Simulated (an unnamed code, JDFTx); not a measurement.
Given: the input of a run of JDFTx 1.7.0 (patched build) on MnSe. 

MnSe.in

```
lattice \
    7.7769060821     3.8884530411     3.8884530411 \
    0.0000000000     6.7349982300     2.2449994101 \
    0.0000000000     0.0000000000     6.3498172262
coords-type Cartesian
ion Se    11.6653591232     6.7349982301     4.7623629196 1
ion Mn     0.0000000000     0.0000000000     0.0000000000 1

ion-species pseudo/Se.upf
ion-species pseudo/Mn.upf
elec-cutoff 48 384
elec-ex-corr lda-PW
kpoint-folding 8 8 8
elec-smearing Gauss 0.00036749322
elec-n-bands 25
spintype z-spin
initial-magnetic-moments Mn 4
elec-initial-magnetization 4 no
electronic-SCF nIterations 100 energyDiffThreshold 1e-09
electronic-minimize nIterations 30 energyDiffThreshold 1e-7
converge-empty-states yes
forces-output-coords Cartesian

dump-name run.$VAR
dump End Ecomponents EigStats BandEigs Kpoints Forces Stress
```

Potentials or basis: PseudoDojo-SR-LDA-0.4.1-standard with smoothed tails.

Launch:

```console
$ jdftx -c 1 -i MnSe.in -o MnSe.out
```

Question: Set up the same calculation for the unnamed code. Potentials or basis there: all-electron LAPW, scalar-relativistic.

Answer: As run (cutoffs and basis follow the program's own potentials, and thresholds, step limits or extra output files can differ):

The input input.yaml:

```yaml
crystal:
  lattice:
    - [4.11536147, 0.0, 0.0]
    - [2.057680735, 3.5640075788, 0.0]
    - [2.057680735, 1.1880025263, 3.3601785695]
  atoms:
    - { symbol: Se, position: [0.75, 0.75, 0.75] }
    - { symbol: Mn, position: [0.0, 0.0, 0.0], spin: 4.0 }
kpoints:
  mp_grid: { grid: [8, 8, 8] }
scf:
  occupations: { method: gaussian, width: 0.02 }
hamiltonian:
  xc: lda
  pseudopotentials: { kind: all_electron, lapw: { basis_error: 0.001 } }
magnetization:
  spin_polarized: true
output:
  forces: true
  stress: true
  eigenvalues: true
```

Potentials or basis: all-electron LAPW, scalar-relativistic.

Launch:

```console
$ dft run input.yaml --threads 2 --pin off --max-ram 6144MiB --backend cpu --events-out ev --progress --plain --runs-dir out
```

Both were run:

|  | JDFTx | unnamed code |
| --- | --- | --- |
| Pressure | -2.8 GPa | -3.0 GPa |
| Net moment | 4.83 μB per cell | 4.82 μB per cell |
| Absolute moment | 4.83 μB per cell | 4.82 μB per cell |

Where the unnamed code's input types no cutoff or centring, it takes its own default and a Γ-centred mesh.

The two programs' LDA may be different fits to the electron gas.

The magnetic state is the one that the start led to; the real crystal's order can differ.

Pressure is positive in compression.

Wall-clock times with 2 atoms in the input: LDA single point in the unnamed code, 17 s on 2 threads of Arm Neoverse V2. The hosts were shared, so the times are rough. The unnamed code was a development build.
